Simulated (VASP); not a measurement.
Wanted: the native input for a VASP 6.6.1 run.

```yaml
Task: single point
Functional: PBE
Potentials_or_basis: VASP PAW PBE potentials, release 64 (Y_sv, Sb)
Cutoff: 520 eV
k_mesh: 6 × 6 × 6
Occupations: gaussian, width 0.1 eV
Spin: no spin polarisation
Dipole_correction: no
Further_INCAR_settings: ALGO = Normal; EDIFF = 1e-07; NBANDS = 15
```

The structure of YSb lies in POSCAR:

```
YSb
1.0
    0.0000000000      3.0950000000      3.0950000000
    3.0950000000      0.0000000000      3.0950000000
    3.0950000000      3.0950000000      0.0000000000
Y Sb
1 1
Direct
    0.5000000000      0.5000000000      0.5000000000
    0.0000000000      0.0000000000      0.0000000000
```

These files were run (other wordings do the same):

INCAR

```
SYSTEM = YSb
PREC = Accurate
ENCUT = 520
EDIFF = 1E-7
ISMEAR = 0
SIGMA = 0.1
LREAL = .False.
LASPH = .True.
NELM = 100
ALGO = Normal
ISIF = 2
LWAVE = .False.
LCHARG = .False.
GGA = PE
NBANDS = 15
```

KPOINTS

```
Automatic mesh
0
Gamma
  6 6 6
  0 0 0
```

Potentials or basis: VASP PAW PBE potentials, release 64 (Y_sv, Sb).

Launch:

```bash
$ cat potpaw_PBE.64/Y_sv/POTCAR potpaw_PBE.64/Sb/POTCAR > POTCAR
$ mpirun -np 1 vasp_std > vasp.out
```

Results of the run:

```yaml
Pressure: 0.5 GPa
Band_gap_on_the_k_mesh: none (metal or under the smearing width)
```

Run time: 12 s on 1 thread of Intel(R) Xeon(R) 6975P-C (Granite Rapids) (shared host), peak memory 0.22 GiB.
